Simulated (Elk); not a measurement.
## Core levels of CaSe

```
Ca Se
1.0
     0.00000    2.97024    2.97024
     2.97024    0.00000    2.97024
     2.97024    2.97024    0.00000
Ca Se
1 1
Direct
  0.00000 0.00000 0.00000
  0.50000 0.50000 0.50000
```

Atom numbers follow the list: Ca1, Se2.

The conventional cell has a = 5.940 Å, b = 5.940 Å, c = 5.940 Å, α = 90.00°, β = 90.00°, γ = 90.00°. Ca (atom 1) has 6 Se at 2.97 Å as nearest neighbours. Se (atom 2) has 6 Ca at 2.97 Å as nearest neighbours.

The cell is the one relaxed in the Materials Project (mp-1415), not relaxed further here; entries there can be hypothetical.

Theory: DFT, PBE, all-electron APW+lo, Dirac cores, scalar-relativistic bands (Elk 11.2.3 with local patches).

Sampling and basis: a Γ-centred 7×7×7 k mesh, Fermi–Dirac smearing of 0.0272 eV, R·Kmax = 8 on the mean sphere radius, lmax = 10, no spin polarisation; local orbitals for empty d or f shells were added to the species files; no run of a second program bears this one out, and levels, gaps and moments can depend on Elk's basis and start.

Levels are Kohn–Sham eigenvalues in eV below the valence-band top. Cores are solved by the Dirac equation on point nuclei, without Breit or QED terms; the bands are scalar-relativistic. These are initial-state values: measured binding energies are usually larger (except deep s levels of the heaviest atoms), while splittings and shifts carry over better.

Ca1 (sphere radius 2.40 bohr, 18.15 e inside): 1s 3941.6, 2s 406.82, 2p1/2 329.67, 2p3/2 325.98

**Question.** List the core levels of Se2.

**Answer.** 1s 12493.7, 2s 1599.21, 2p1/2 1433.86, 2p3/2 1392.10, 3s 206.16, 3p1/2 149.63, 3p3/2 143.75.

**Question.** What are the spin–orbit splittings of the core shells of Ca1?

**Answer.** 2p 3.7 eV.

Run time: the Elk run behind this (2 atoms in its input) took 52 s of wall time on one thread of Arm Neoverse V1. Command: `OMP_NUM_THREADS=1 elk`. The host was shared with other jobs.
